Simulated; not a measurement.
# HfZrCN: what symmetry allows forces and stress to be

```
CELL_PARAMETERS angstrom
1.57002 0.90645 5.46205
-1.57002 0.90645 5.46205
0.00000 -1.81291 5.46205
ATOMIC_POSITIONS crystal
Zr 0.49850 0.49850 0.49850
Hf 0.99048 0.99048 0.99048
C 0.25564 0.25564 0.25564
N 0.75538 0.75538 0.75538
```

Method: DFT PBE, scalar-relativistic, plane waves, PAW.

Plane waves to 420 eV, a k mesh through Γ of 15×15×15 on the computed 4-atom cell and Gaussian smearing (0.10 eV); no spin polarisation.

This distorted cell has space group R3m, with 6 operations.

Q: Without a calculation: in which directions can each atom feel a force?

A: A force must be left unchanged by every operation that keeps its atom in place, so it lies in the space that those operations leave fixed. Atoms that the group maps onto each other feel forces of one size.
```csv
atom,site symmetry,operations at the site,equivalent to atom,allowed force (Cartesian)
Zr1,3m,6,1,"along (0.00, 0.00, 1.00)"
Hf2,3m,6,2,"along (0.00, 0.00, 1.00)"
C3,3m,6,3,"along (0.00, 0.00, 1.00)"
N4,3m,6,4,"along (0.00, 0.00, 1.00)"
```

That leaves 4 independent force components of 12, tied by 1 condition that the forces sum to zero, so 3 remain. A relaxation in this cell that keeps the symmetry moves the atoms in these directions alone.

Q: And the stress tensor?

A: It must be invariant under the point group, which leaves 2 independent components: yz, xz, xy vanish; xx = yy.

Q: Do the computed values obey this?

A: Yes. Forces (eV/Å):
```
Zr1  0.000  0.000  0.661
Hf2  0.000  0.000  3.627
C3   0.000  0.000 -2.187
N4   0.000  0.000 -2.101
```

Stress (GPa, compression positive, xx yy zz yz xz xy): 29.90 29.90 7.89 0.00 0.00 0.00. The program imposes the same operations on density, forces and stress, so this confirms the analysis and is no independent test of the calculation.

Spin–orbit coupling is left out, which can shift energies with elements as heavy as these. Spin polarisation was left out, and a magnetic state may lie lower.

Time and hardware: the PBE single point behind this (4 atoms in its input) needed 44 s of wall time on one thread (processor not recorded). The program was a development build.
